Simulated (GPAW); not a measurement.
# LaBi (Fm-3m) in GPAW: notebook, part 2 of 4

GPAW 26.7.0. Earlier steps stand in the parts before.

## (3) Band structure, TASK, spin-orbit coupling, no magnetisation

Contents of run.py:

```python
import numpy as np
from ase import Atoms
from ase.dft.bandgap import bandgap
from ase.io import write
from ase.units import GPa
from gpaw import GPAW, PW
from gpaw.spinorbit import soc_eigenstates

atoms = Atoms(['Bi', 'La'],
              cell=[[0.0, 3.2825, 3.2825],
                    [3.2825, 0.0, 3.2825],
                    [3.2825, 3.2825, 0.0]],
              scaled_positions=[[0.5, 0.5, 0.5],
                                [0.0, 0.0, 0.0]],
              pbc=True)

calc = GPAW(mode=PW(800),
            xc='MGGA_X_TASK+LDA_C_PW',
            kpts={'size': (6, 6, 6), 'gamma': True},
            occupations={'name': 'fermi-dirac', 'width': 0.05},
            nbands=27,
            convergence={'density': 1e-05, 'energy': 1e-05},
            maxiter=150,
            txt='gpaw.txt')
atoms.calc = calc
energy = atoms.get_potential_energy()
forces = atoms.get_forces()
stress = atoms.get_stress()
calc.write('gs.gpw')
write('result.traj', atoms)
print(f'Energy: {energy:.6f} eV')
print('Forces (eV/A):')
print(forces.round(4))
print('Stress (GPa):', (stress / GPa).round(3))
print('Fermi level:', round(calc.get_fermi_level(), 4), 'eV')
print(f'Gap: {bandgap(calc)[0]:.4f} eV, direct: {bandgap(calc, direct=True)[0]:.4f} eV')

path = atoms.cell.bandpath('GXWKGLUWLK,UX', npoints=60, eps=1e-4)
bs_calc = calc.fixed_density(kpts=path, symmetry='off', nbands=43,
                             convergence={'bands': 'CBM+6.0', 'eigenstates': 1e-6}, txt='bands.txt')
bs = bs_calc.band_structure()
bs.write('bs.json')
print(f'Gap on the path: {bandgap(bs_calc)[0]:.4f} eV')

soc = soc_eigenstates(bs_calc, theta=54.7, phi=45, ignore_xc_potential=True)
np.savetxt('soc_bands.dat', soc.eigenvalues(), fmt='%.4f')
mesh = soc_eigenstates('gs.gpw', theta=54.7, phi=45, ignore_xc_potential=True)
np.savetxt('soc_mesh.dat', mesh.eigenvalues(), fmt='%.4f')
print('Fermi level with spin-orbit coupling:', round(mesh.fermi_level, 4), 'eV')
```

Potentials or basis: GPAW PAW data sets (gpaw-data 1.2.1), pw.

The run is started by

```console
$ OMP_NUM_THREADS=1 python run.py
```

gpaw.txt:

```text
__  _  _
 | _ |_)|_||  |
 |__||  | ||/\| - 26.7.0

Input parameters:
  mode=PW(ecut=800.0),
  convergence={'density': 1e-05, 'energy': 1e-05},
  kpts=MonkhorstPack(size=(6, 6, 6), gamma=True),
  maxiter=150,
  nbands=27,
  occupations=Occupations(name='fermi-dirac', width=0.05),
  xc=XC(name='MGGA_X_TASK+LDA_C_PW')

Diagonalizing LCAO Hamiltonian
Converting LCAO to pw mode

                 Bi

       La

Atoms  # Å, Bohr magnetons
|   | symbol |        x |        y |        z |    initial magnetic moments |
|---|--------|----------|----------|----------|-----------------------------|
| 0 |     Bi | 3.282500 | 3.282500 | 3.282500 | ( 0.0000,  0.0000,  0.0000) |
| 1 |     La | 0.000000 | 0.000000 | 0.000000 | ( 0.0000,  0.0000,  0.0000) |

Unit cell  # Å
| periodic |        x |        y |        z |  lengths |    angles |
|----------|----------|----------|----------|----------|-----------|
|      yes | 0.000000 | 3.282500 | 3.282500 | 4.642156 | 60.000000 |
|      yes | 3.282500 | 0.000000 | 3.282500 | 4.642156 | 60.000000 |
|      yes | 3.282500 | 3.282500 | 0.000000 | 4.642156 | 60.000000 |

Number of symmetries: 48
Symmetry operations  # r_c * U_cc + t_c -> r_c
|    | kind |            matrix            |
|----|------|------------------------------|
|  0 |  σ   |  1, 0, 0,  1, 0,-1,  1,-1, 0 |
|  1 |  C2  |  1, 0, 0,  1,-1, 0,  1, 0,-1 |
|  2 |  E   |  1, 0, 0,  0, 1, 0,  0, 0, 1 |
|  3 |  σ   |  1, 0, 0,  0, 0, 1,  0, 1, 0 |
|  4 |  C4  |  1, 0,-1,  1, 0, 0,  1,-1, 0 |
|  5 |  S6  |  1, 0,-1,  1,-1, 0,  1, 0, 0 |
|  6 |  σ   |  1, 0,-1,  0, 1,-1,  0, 0,-1 |
|  7 |  C3  |  1, 0,-1,  0, 0,-1,  0, 1,-1 |
|  8 |  S6  |  1,-1, 0,  1, 0, 0,  1, 0,-1 |
|  9 |  C4  |  1,-1, 0,  1, 0,-1,  1, 0, 0 |
| 10 |  C3  |  1,-1, 0,  0,-1, 1,  0,-1, 0 |
| 11 |  σ   |  1,-1, 0,  0,-1, 0,  0,-1, 1 |
| 12 |  σ   |  0, 1, 0,  1, 0, 0,  0, 0, 1 |
| 13 |  C4  |  0, 1, 0,  0, 1,-1, -1, 1, 0 |
| 14 |  C3  |  0, 1, 0,  0, 0, 1,  1, 0, 0 |
| 15 |  S6  |  0, 1, 0, -1, 1, 0,  0, 1,-1 |
| 16 |  C2  |  0, 1,-1,  1, 0,-1,  0, 0,-1 |
| 17 |  σ   |  0, 1,-1,  0, 1, 0, -1, 1, 0 |
| 18 |  S4  |  0, 1,-1,  0, 0,-1,  1, 0,-1 |
| 19 |  C4  |  0, 1,-1, -1, 1, 0,  0, 1, 0 |
| 20 |  C3  |  0, 0, 1,  1, 0, 0,  0, 1, 0 |
| 21 |  σ   |  0, 0, 1,  0, 1, 0,  1, 0, 0 |
| 22 |  S6  |  0, 0, 1,  0,-1, 1, -1, 0, 1 |
| 23 |  C4  |  0, 0, 1, -1, 0, 1,  0,-1, 1 |
| 24 |  S4  |  0, 0,-1,  1, 0,-1,  0, 1,-1 |
| 25 |  C3  |  0, 0,-1,  0, 1,-1,  1, 0,-1 |
| 26 |  C2  |  0, 0,-1,  0,-1, 0, -1, 0, 0 |
| 27 |  S6  |  0, 0,-1, -1, 0, 0,  0,-1, 0 |
| 28 |  S4  |  0,-1, 1,  1,-1, 0,  0,-1, 0 |
| 29 |  C4  |  0,-1, 1,  0, 0, 1, -1, 0, 1 |
| 30 |  C2  |  0,-1, 1,  0,-1, 0,  1,-1, 0 |
| 31 |  σ   |  0,-1, 1, -1, 0, 1,  0, 0, 1 |
| 32 |  C3  |  0,-1, 0,  1,-1, 0,  0,-1, 1 |
| 33 |  S6  |  0,-1, 0,  0, 0,-1, -1, 0, 0 |
| 34 |  S4  |  0,-1, 0,  0,-1, 1,  1,-1, 0 |
| 35 |  C2  |  0,-1, 0, -1, 0, 0,  0, 0,-1 |
| 36 |  C2  | -1, 1, 0,  0, 1, 0,  0, 1,-1 |
| 37 |  S6  | -1, 1, 0,  0, 1,-1,  0, 1, 0 |
| 38 |  S4  | -1, 1, 0, -1, 0, 1, -1, 0, 0 |
| 39 |  C3  | -1, 1, 0, -1, 0, 0, -1, 0, 1 |
| 40 |  S6  | -1, 0, 1,  0, 0, 1,  0,-1, 1 |
| 41 |  C2  | -1, 0, 1,  0,-1, 1,  0, 0, 1 |
| 42 |  C3  | -1, 0, 1, -1, 1, 0, -1, 0, 0 |
| 43 |  S4  | -1, 0, 1, -1, 0, 0, -1, 1, 0 |
| 44 |  C2  | -1, 0, 0,  0, 0,-1,  0,-1, 0 |
| 45 |  i   | -1, 0, 0,  0,-1, 0,  0, 0,-1 |
| 46 |  σ   | -1, 0, 0, -1, 1, 0, -1, 0, 1 |
| 47 |  C2  | -1, 0, 0, -1, 0, 1, -1, 1, 0 |

BZ-sampling:
  Number of BZ points: 216
  Number of IBZ points: 16

  Monkhorst-Pack size: [6, 6, 6]
  Monkhorst-Pack shift: [0.08333333333333333, 0.08333333333333333, 0.08333333333333333]

K-points  # in reciprocal-cell coordinates
|     |                                coordinates |     weight |
|-----|--------------------------------------------|------------|
|   0 | (  0.00000000,   0.00000000,   0.00000000) | 0.00462963 |
|   1 | (  0.16666667,   0.16666667,   0.00000000) | 0.02777778 |
|   2 | (  0.16666667,   0.16666667,   0.16666667) | 0.03703704 |
|   3 | (  0.33333333,   0.16666667,   0.16666667) | 0.05555556 |
|   4 | (  0.33333333,   0.33333333,  -0.33333333) | 0.05555556 |
|   5 | (  0.33333333,   0.33333333,   0.00000000) | 0.02777778 |
|   6 | (  0.33333333,   0.33333333,   0.16666667) | 0.11111111 |
|   7 | (  0.33333333,   0.33333333,   0.33333333) | 0.03703704 |
|   8 | (  0.50000000,   0.33333333,  -0.33333333) | 0.11111111 |
|   9 | (  0.50000000,   0.33333333,  -0.16666667) | 0.05555556 |
| ... |                                            |            |
|  15 | (  0.50000000,   0.50000000,   0.50000000) | 0.01851852 |

Plane wave coefficients: 3695
Cutoff: 800.0 eV

Spin-components: 1 (collinear spins)
Bands:           27
Projectors:      14
Spin-degeneracy: 2
Datatype:        complex128

Parallelization:
  kpt:    1
  domain: 1
  band:   1

Density:
  Valence electrons: 26.0
  Components: 1
  Grid points: [32 32 32]
  Charge: 0.0  # |e|

Potential:
  Grid points: [32 32 32]

species:
  Bi:
    name:    Bismuth
    Z:       83.0
    valence: 15
    core:    68
    charge:  0.0  # [|e|]
    compensation charges:
      type: gauss
      rc: 0.38  # [Å]
      lmax: 2
    cutoffs:
      filter: 2.23  # [Å]
      core: 2.33  # [Å]
    projectors
    | kind |    occ | energy [eV] | rcut [Å] |
    |------|--------|-------------|----------|
    |   6s |  2.000 |     -14.385 |    1.286 |
    |   6p |  3.000 |      -4.580 |    1.275 |
    |   5d | 10.000 |     -27.119 |    1.349 |
    |    s |        |      12.827 |    1.286 |
    |    p |        |      22.631 |    1.275 |
    |    d |        |       0.093 |    1.349 |

    Using partial waves for Bi as LCAO basis

  La:
    name:    Lanthanum
    Z:       57.0
    valence: 11
    core:    46
    charge:  0.0  # [|e|]
    compensation charges:
      type: gauss
      rc: 0.35  # [Å]
      lmax: 2
    cutoffs:
      filter: 1.17  # [Å]
      core: 2.19  # [Å]
    projectors
    | kind |    occ | energy [eV] | rcut [Å] |
    |------|--------|-------------|----------|
    |   5s |  2.000 |     -38.923 |    1.164 |
    |   6s |  2.000 |      -3.679 |    1.164 |
    |   5p |  6.000 |     -22.400 |    1.164 |
    |   6p |  0.000 |      -1.352 |    1.164 |
    |   5d |  1.000 |      -3.090 |    1.164 |
    |   4f |  0.000 |      -4.340 |    1.164 |
    |    d |        |      24.122 |    1.164 |
    |    f |        |      22.872 |    1.164 |

    Using partial waves for La as LCAO basis

Reference energy: -815961.505674  # eV

eigensolver:
  PPCG
  Converge bands: occupied
  niter=2

density mixing:
  MSR1-Mixer
  Pratt-step length: 0.05
  Maximum mixing coefficient: 0.75
  Old densities: 10
  SVD Regularization: 0.005
  Good broyden scale: 1.0
  Trust region scale: 1.0
  Backstep threshold: 4.0
  History deletion threshold: 6.0
  Fourier metric: weight=20.0, sigma=0.015

occupation numbers:
  Fermi-Dirac:
    width: 0.0500  # eV

poisson solver:
  ecut: 6400.0  # eV

xc functional:
  name: MGGA_X_TASK+LDA_C_PW with 2 nearest neighbor stencil

convergence criteria:
- Maximum integral of absolute [dens]ity change: 1e-05 electrons / valence electron
- Maximum [total energy] change in last 3 cyles: 1e-05 eV / valence electron
- Maximum integral of absolute [eigenst]ate change: 4e-08 eV^2 / valence electron
maximum number of iterations: 150

SCF iterations
|iter     | |      energy | eigst |  dens |
|---------|-|-------------|-------|-------|
|iter:   1| |   68.204964 | -0.03 |       |
|iter:   2| |   88.812443 | -0.99 | -1.36 |
|iter:   3| |   88.834375 | -1.19 | -1.23 |
|iter:   4| |   88.696441 | -2.07 | -1.51 |
|iter:   5| |   88.827227 | -1.95 | -1.52 |
|iter:   6| |   88.780242 | -2.28 | -1.90 |
|iter:   7| |   88.782858 | -3.22 | -1.91 |
|iter:   8| |   88.780269 | -3.28 | -2.13 |
|iter:   9| |   88.780157 | -4.71 | -2.47 |
|iter:  10| |   88.780217c| -4.99 | -2.53 |
|iter:  11| |   88.780370c| -5.34 | -2.66 |
|iter:  12| |   88.780516 | -4.87 | -2.82 |
|iter:  13| |   88.780497c| -5.43 | -3.49 |
|iter:  14| |   88.780494c| -5.87 | -4.28 |
|iter:  15| |   88.780494c| -6.96 | -4.85 |
|iter:  16| |   88.780494c| -7.93c| -5.33c|

Converged in 16 steps
Energy contributions relative to reference atoms: (reference = -815961.505674)

Energy contributions:
  Kinetic:          33.536384
  Coulomb:         -28.780589
  Zero:             -1.568079
  External:          0.000000
  Xc:               85.593337
  Entropy:          -0.001118
  Spinorbit:         0.000000
  ----------------------------
  Free energy:      88.779935
  Extrapolated:     88.780494

dipole moment: (-41.908950, -41.908950, -41.908950)  # |e|*Ang

Fermi level: 8.172
Eigenvalues  # (at kpt = [0.000, 0.000, 0.000])
| band index |      eig [eV] | occ [0-2] |
|------------|---------------|-----------|
|          0 |       -27.443 |     2.000 |
|        ... |               |           |
|          5 |       -14.966 |     2.000 |
|          6 |       -10.044 |     2.000 |
|          7 |       -10.044 |     2.000 |
|          8 |       -10.044 |     2.000 |
|          9 |        -3.760 |     2.000 |
|         10 |         8.080 |     1.728 |
|         11 |         8.080 |     1.728 |
|         12 |         8.080 |     1.728 |
|         13 |         9.871 |     0.000 |
|         14 |         9.871 |     0.000 |
|         15 |         9.871 |     0.000 |
|         16 |        10.371 |     0.000 |
|         17 |        10.471 |     0.000 |
|         18 |        10.471 |     0.000 |
|         19 |        10.701 |     0.000 |
|         20 |        10.701 |     0.000 |
|        ... |               |           |
|         26 |        15.955 |     0.000 |

Gap: 0.185 eV
Transition (v -> c):
  (s=0, k=0, n=12, [0.00, 0.00, 0.00]) -> (s=0, k=12, n=13, [0.50, 0.50, 0.00])
Direct/indirect transitions are different
Direct gap: 0.825 eV
Transition at: (s=0, k=12, n=12, [0.50, 0.50, 0.00])

Forces  # eV/Ang
|        x |       y |        z |
|----------|---------|----------|
|  0.00000 | 0.00000 | -0.00000 |  # Bi   0
| -0.00000 | 0.00000 | -0.00000 |  # La   1

Stress tensor  # eV/Ang^3
|         x |         y |         z |
|-----------|-----------|-----------|
| -0.050514 | -0.000000 |  0.000000 |
| -0.000000 | -0.050514 |  0.000000 |
|  0.000000 |  0.000000 | -0.050514 |

# Writing to gs.gpw (mode='')
```

Run time: 5.2 min. Hardware: 1 thread of AMD EPYC 7R43 (Zen 3), shared host; peak memory 1.4 GiB.

Results:

| Item | Value |
| --- | --- |
| Free energy | 88.7799 eV |
| Pressure | 8.1 GPa |
| Band gap along the path | none (metal or under the smearing width) |

Levels at the corners of the path, in eV from the Fermi level:
| point | band 23 | band 24 | band 25 | band 26 | band 27 | band 28 | band 29 | band 30 |
| --- | --- | --- | --- | --- | --- | --- | --- | --- |
| Γ | 0.36 | 0.36 | 0.36 | 0.36 | 1.43 | 1.43 | 1.43 | 1.43 |
| X | -1.34 | -1.34 | -0.21 | -0.21 | -0.12 | -0.12 | 2.01 | 2.01 |
| W | -1.80 | -1.80 | -1.75 | -1.75 | 1.72 | 1.72 | 1.77 | 1.77 |
| K | -2.00 | -2.00 | -1.40 | -1.40 | 1.16 | 1.16 | 1.99 | 1.99 |
| Γ | 0.36 | 0.36 | 0.36 | 0.36 | 1.43 | 1.43 | 1.43 | 1.43 |
| L | -2.71 | -2.71 | -1.89 | -1.89 | 1.87 | 1.87 | 1.99 | 1.99 |
| U | -2.00 | -2.00 | -1.40 | -1.40 | 1.16 | 1.16 | 1.99 | 1.99 |
| W | -1.80 | -1.80 | -1.75 | -1.75 | 1.72 | 1.72 | 1.77 | 1.77 |
| L | -2.71 | -2.71 | -1.89 | -1.89 | 1.87 | 1.87 | 1.99 | 1.99 |
| K | -2.00 | -2.00 | -1.40 | -1.40 | 1.16 | 1.16 | 1.99 | 1.99 |
| U | -2.00 | -2.00 | -1.40 | -1.40 | 1.16 | 1.16 | 1.99 | 1.99 |
| X | -1.34 | -1.34 | -0.21 | -0.21 | -0.12 | -0.12 | 2.01 | 2.01 |

Caveat: one-centre terms of the f shell are cut off; spin-orbit coupling was added after a scalar SCF, so levels and gaps hold it while energy, forces, pressure and moments don't; this program's spin-orbit splittings come out too wide for heavy elements; the PAW data sets were made with another functional, which shifts forces and pressure a little.

(Continued in part 3 of 4.)
